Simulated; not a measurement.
KFeS2: settings compared

The input file (plane waves):

```yaml
crystal:
  lattice:
    - [3.496504, 5.5944064, 0.0]
    - [3.496504, -5.5944064, 0.0]
    - [2.04978455, 0.0, -4.94861947]
  atoms:
    - { symbol: S, position: [0.306, 0.084, 0.9] }
    - { symbol: S, position: [0.916, 0.694, 0.6] }
    - { symbol: S, position: [0.694, 0.916, 0.1] }
    - { symbol: S, position: [0.084, 0.306, 0.4] }
    - { symbol: Fe, position: [0.992, 0.008, 0.75] }
    - { symbol: Fe, position: [0.008, 0.992, 0.25] }
    - { symbol: K, position: [0.355, 0.645, 0.75] }
    - { symbol: K, position: [0.645, 0.355, 0.25] }
  symmetry: { tolerance: 0.0003 }
kpoints:
  mp_grid: { grid: [3, 3, 4], shift: [0, 0, 0] }
magnetization:
  spin_polarized: false
scf:
  occupations: { method: gaussian, width: 0.0213 }
hamiltonian:
  pseudopotentials: { kind: paw }
  xc: pbesol
basis:
  ecutwfc: 420
output:
  forces: true
  stress: true
  eigenvalues: true
  write_density: true
  write_potential: true
  elf: true
  volumetric_format: npy
```

Run with:

```bash
dft run input.yaml --threads 1 --pin off --max-ram 2560MiB --backend cpu --events-out ev --progress --plain --runs-dir out
```

Origin of the cell: a database entry, scaled a little.

Output of this run (shortened):

```
Pseudopotentials: kind: paw
Pseudopotential: S, paw, valence charge 6, recommended cutoff 420 eV (normal), S.paw
Pseudopotential: Fe, paw, valence charge 16, recommended cutoff 420 eV (normal), Fe.paw
Pseudopotential: K, paw, valence charge 9, recommended cutoff 420 eV (normal), K.paw
Functional definition: PBEsol
  exchange = pbesol_x
  correlation = pbesol_c
Crystal: 8 atoms, lattice volume = 193.599 Å³
Basis set: ecut = 420 eV, 3759 PW (Γ), exchange–correlation on 90×90×72 points (8 copies of the dense FFT grid, shifted against one another)
Bands: 45, of which v1, the nominal top of the filled ones, is band 37 counted from 1 (36 counted from 0)
Symmetry: 4 space group operations
Space group: C2/c (ITA 15), of the structure as read, at distance tolerance 1.7e-3 Å
k-points: 14 of 36
[… 8 lines left out …]
Initial density: superposition of atomic densities (neutral atoms: chi_scale 0, normalization atom), corrected by the library's trained network
Functional: x = pbesol(κ = 0.804, μ = 0.123457), c = pbesol(β = 0.046)
SCF iter   1: F=—  HF=-15474.910791 eV  Δρ=7.54e-3  dr2=5.83e-2
SCF iter   2: F=—  HF=-15474.902981 eV  Δρ=5.68e-3  dr2=2.63e-2  defer=41
SCF iter   3: F=—  HF=-15474.895350 eV  Δρ=3.09e-3  dr2=1.05e-2  defer=41
SCF iter   4: F=—  HF=-15474.894246 eV  Δρ=1.86e-3  dr2=4.76e-3  defer=41
SCF iter   5: F=—  HF=-15474.893819 eV  Δρ=1.09e-3  dr2=1.98e-3  defer=41
SCF iter   6: F=—  HF=-15474.893710 eV  Δρ=4.63e-4  dr2=3.46e-4  defer=41
SCF iter   7: F=—  HF=-15474.893704 eV  Δρ=2.56e-4  dr2=1.06e-4  defer=41
SCF iter   8: F=—  HF=-15474.893710 eV  Δρ=1.25e-4  dr2=3.21e-5  defer=41
SCF iter   9: F=—  HF=-15474.893610 eV  Δρ=8.32e-5  dr2=4.99e-6  defer=41
SCF iter  10: F=—  HF=-15474.893609 eV  Δρ=3.08e-5  dr2=1.78e-6  defer=41
SCF iter  11: F=-15474.893610 eV  HF=-15474.893610 eV  Δρ=5.54e-6  dr2=3.85e-8
SCF 1 converged in 11 iterations: F = -15474.893610 eV  dr2 = 3.85e-8
SCF converged after 11 iterations
Free energy (F): -15474.893610 eV
Harris-Foulkes:  -15474.893610 eV  (|F-HF|=3.52e-8)
Internal energy: -15474.890021 eV  (E = F + TS)
E sigma→0 (E₀):  -15474.891816 eV
Entropy (-TS):   -0.003588 eV (-0.449 meV/atom)
Fermi energy:    5.613198 eV
--- Per-component energies (eV) ---
  E_band       = -1040.643126
  E_kinetic    = 1630.939843
  E_local      = -10059.127416  (includes V_loc(G=0)·N_el)
  E_nonlocal   = 577.642315
  E_hartree    = 4226.766181
  E_xc         = -881.849393
  E_vxc        = -974.626341  (∫ρ·V_xc dr)
  E_paw        = -6526.789913  (= ΣΔE_a)
  E_vpaw       = -668.999781  (= ΣTr[D̂ρ^β])
  E_aug_tail   = 0.001662  (compensation charges beyond the density's cutoff)
  E_ewald      = -4443.295271
  E_core_change = 0.821971  (= ΣΔE_core)
  E_smearing   = -0.003588  (= −TS)
  Σ components = -15474.893610   (vs F -15474.893610, Δ=0.00e0)
--- Forces (eV/Å), atoms counted from 1 ---
  atom   1  S     -1.033413    -1.145801    -0.356682
  atom   2  S      1.033413    -1.145801     0.356682
  atom   3  S      1.033413     1.145801     0.356682
  atom   4  S     -1.033413     1.145801    -0.356682
  atom   5  Fe    -0.000000     0.688200     0.000000
  atom   6  Fe     0.000000    -0.688200    -0.000000
  atom   7  K     -0.000000     0.073075     0.000000
  atom   8  K      0.000000    -0.073075    -0.000000
  max |Σ_I F_I| component: 2.22e-16 eV/Å
--- Stress (GPa, compression-positive) ---
       -6.819621      -0.000000       1.096623
       -0.000000      -5.875564      -0.000000
        1.096625      -0.000000      -8.172824
  P = ⅓ Tr σ = -6.9560 GPa (-69.560 kbar)
```

The same input was run again with these changes:

1. `scf.mixing.algorithm` default → anderson; `scf.mixing.beta` default → 0.05; `accuracy` default → high
2. `scf.convergence.dr2_threshold` default → 1.0e-09; `kpoints.mp_grid.grid` [3, 3, 4] → [2, 2, 3]
3. `kpoints.mp_grid.shift` [0, 0, 0] → [0.5, 0.5, 0.5]; `basis.xc_grid` default → 1
4. `crystal.symmetry` { tolerance: 0.0003 } → { detect: false }; `basis.ecutwfc` 420 → "550 eV"; `scf.algorithm` default → direct_min

| run | end | SCF iterations | P (GPa) | max force component (eV/Å) | moment (μB) | ΔE(σ→0) (meV/atom) |
| --- | --- | --- | --- | --- | --- | --- |
| base | converged | 11 | -6.96 | 1.146 | – | 0 |
| 1 | converged | 40 | -6.96 | 1.146 | – | 0.00 |
| 2 | converged | 13 | -6.89 | 1.146 | – | 2.85 |
| 3 | converged | 11 | -6.95 | 1.141 | – | -0.99 |
| 4 | converged | 8 | -6.96 | 1.146 | – | -0.64 |

Energies are compared only where functional, datasets, charge and starting cell are the same.

Caveats of the base run: no spin polarisation, so a magnetic state may lie lower; the k mesh is coarse if the cell is a metal.

Time of the base run: 5.6 s on 1 thread of Intel(R) Xeon(R) 6975P-C (Granite Rapids), with other jobs on the host, peak memory 0.52 GiB, from the program's own first density.
